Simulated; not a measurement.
**LiIn: pressure against volume, fitted**

```yaml
crystal:
  lattice:
    - [0.00000, 3.39300, 3.39300]
    - [3.39300, 0.00000, 3.39300]
    - [3.39300, 3.39300, 0.00000]
  atoms:
    - { symbol: Li, position: [0.00000, 0.00000, 0.00000] }
    - { symbol: Li, position: [0.25000, 0.25000, 0.25000] }
    - { symbol: In, position: [0.50000, 0.50000, 0.50000] }
    - { symbol: In, position: [0.75000, 0.75000, 0.75000] }
```

Atom numbers follow the list: Li1, Li2, In3, In4.

The cell is COD entry 1539527, as deposited and not checked against the literature; nothing was relaxed. It is an old determination, and later ones may differ.

Spin–orbit coupling is left out, though it moves levels of the heavy atoms by tenths of an eV or more.

Method: DFT, PBEsol, all-electron LAPW, scalar-relativistic.

Numerical set-up: a Γ-centred 9×9×9 k mesh, Fermi–Dirac smearing of 0.03 eV, basis error target 1 meV/atom, no spin polarisation.

The cell is scaled evenly. Fractional coordinates are held (clamped ions).

```json
{"V (Å³/atom)": "18.359", "P (GPa)": "2.59"}
{"V (Å³/atom)": "19.140", "P (GPa)": "0.67"}
{"V (Å³/atom)": "19.336", "P (GPa)": "0.27"}
{"V (Å³/atom)": "19.531", "P (GPa)": "-0.12"}
{"V (Å³/atom)": "19.726", "P (GPa)": "-0.48"}
{"V (Å³/atom)": "19.921", "P (GPa)": "-0.83"}
{"V (Å³/atom)": "20.312", "P (GPa)": "-1.46"}
{"V (Å³/atom)": "20.703", "P (GPa)": "-2.01"}
```

(1) Fit a third-order Birch–Murnaghan curve to the pressures.

(2) Predict the pressure at the withheld volume, 18.750 Å³/atom.

Answers

(1) P = (3B0/2)(y^(7/2) − y^(5/2))[1 + (3/4)(B0′ − 4)(y − 1)] with y = (V0/V)^(2/3) fits within 0.01 GPa for V0 = 19.469 Å³/atom, B0 = 38.1 GPa and B0′ = 4.97.

(2) There y = 1.0254, so the fit gives 1.58 GPa; the run gave 1.57 GPa.

Timing: 9 timed runs behind this (inputs of 4 atoms) took 17 to 47 s of wall time each (median 30 s), on one thread of Arm Neoverse V1 or Intel Xeon Platinum 8488C (Sapphire Rapids). Launch command: `dft run input.yaml --threads 1 --pin off --max-ram 4096MiB --backend cpu --events-out ev --progress --plain --runs-dir out`. The hosts were shared, so the times are rough. The program was a development build.
